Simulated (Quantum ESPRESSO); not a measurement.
YbAl3:

```
CELL_PARAMETERS angstrom
4.29210 0.00000 0.00000
0.00000 4.29210 0.00000
0.00000 0.00000 4.29210
ATOMIC_POSITIONS crystal
Yb 0.00000 0.00000 0.00000
Al 0.50000 0.00000 0.50000
Al 0.50000 0.50000 0.00000
Al 0.00000 0.50000 0.50000
```

The cell comes from a database or a generator and needn't be the stable form of this composition.

Base run:

```yaml
Program: Quantum ESPRESSO 7.5
Functional: rev-vdW-DF2
Potentials_or_basis: SSSP 1.3 efficiency PBE
Cutoff: 748 eV
Density_cutoff: 5987 eV
k_mesh: 6 × 6 × 6
Occupations: fermi-dirac, width 0.05 eV
Spin: collinear spin, ferromagnetic start
Starting_moments: "[1.0, 0.0, 0.0, 0.0] μB"
```

Its results: band gap on the k mesh none (metal or under the smearing width); pressure -3.8 GPa; net moment 0.00 μB per cell.

The run is repeated on the same cell with these changes: functional from rev-vdW-DF2 to AM05. What comes out?

Band gap on the k mesh none (metal or under the smearing width); pressure -5.6 GPa; net moment 0.00 μB per cell.

Caveats: the potentials were made for another functional, which shifts forces and pressure; some levels on the path didn't converge; spin-orbit coupling is left out, which moves the levels of the heavy elements; without U or exact exchange the f levels are misplaced, which can close gaps and shift moments and volumes.

Wall-clock times with 4 atoms in the input: AM05 band structure, 6.6 min; rev-vdW-DF2 band structure, 14 min. They ran on one thread of AMD EPYC 7B13 (Zen 3). Each time covers all that its run computed. The hosts were shared, so the times are rough.
